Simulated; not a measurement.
Turn this script for the program's Python interface into the input file that the command-line program reads.

The script, `run_robust.py`:
```python
"""Refuse a result for InGaP2 that has doubts or was not closed by its thresholds."""

import logging
import sys
import warnings

import dft as az

logging.basicConfig(stream=sys.stdout, format="%(levelname)s:%(name)s:%(message)s")
logger = logging.getLogger("run")
logger.setLevel(logging.INFO)


def main() -> None:
    xtal = (
        az.Lattice.from_parameters(7.035255, 7.035255, 7.035255, alpha=33.49723, beta=33.49723, gamma=33.49723)
        .atom("In", (0.500247, 0.500247, 0.500247))
        .atom("Ga", (0.000219, 0.000219, 0.000219))
        .atom("P", (0.119575, 0.119575, 0.119575))
        .atom("P", (0.629958, 0.629958, 0.629958))
    )

    calc = xtal.calculation()
    calc = calc.functional("lda").basis(420, density_ratio=4)
    calc = calc.accuracy("low")
    calc = calc.kpoints(3, 3, 3).occupations("fixed")
    calc = calc.scf(max_iterations=150, extra_bands=16, algorithm="density_mixing")

    with warnings.catch_warnings(record=True) as caught:
        warnings.simplefilter("always")
        outcome = calc.forces().stress().run()
    for item in caught:
        if issubclass(item.category, (az.RunWarning, az.DeckWarning)):
            print(item.category.__name__, "-", str(item.message)[:120])
    summary = outcome.report
    doubts = summary["published_state_doubts"]
    if doubts or summary.get("closed_by") != "deck_thresholds":
        print("rejected:", doubts, summary.get("closed_by"))
    else:
        logger.info(f"accepted: F = {summary['free_energy_ev']:.5f} eV")


if __name__ == "__main__":
    main()
```

Output of `python run_robust.py`:
```text
INFO:run:accepted: F = -10616.61552 eV
```

`input.yaml`:
```yaml
crystal:
  lattice:
    a: 7.035255
    b: 7.035255
    c: 7.035255
    alpha: 33.49723
    beta: 33.49723
    gamma: 33.49723
  atoms:
    - { symbol: In, position: [0.500247, 0.500247, 0.500247] }
    - { symbol: Ga, position: [0.000219, 0.000219, 0.000219] }
    - { symbol: P, position: [0.119575, 0.119575, 0.119575] }
    - { symbol: P, position: [0.629958, 0.629958, 0.629958] }
accuracy: low
basis:
  ecutwfc: 420.0
  ecutrho_ratio: 4
kpoints:
  mp_grid:
    grid: [3, 3, 3]
hamiltonian:
  xc: lda
scf:
  max_iter: 150
  algorithm: density_mixing
  n_extra_bands: 16
  occupations:
    method: fixed
output:
  forces: true
  stress: true
```

Caveats:
- These settings explore the input space; cutoff and mesh may be short of convergence.
- The k-point mesh is coarse, and energy and stress weren't tested for convergence.
- This cell is a computed structure, which may not be the phase found in nature.
- Run time: 2.3 s on 1 thread of Arm Neoverse V1, on a shared host, peak memory 0.36 GiB.

(Lines on the test bed's own set-up are left out of the output.)
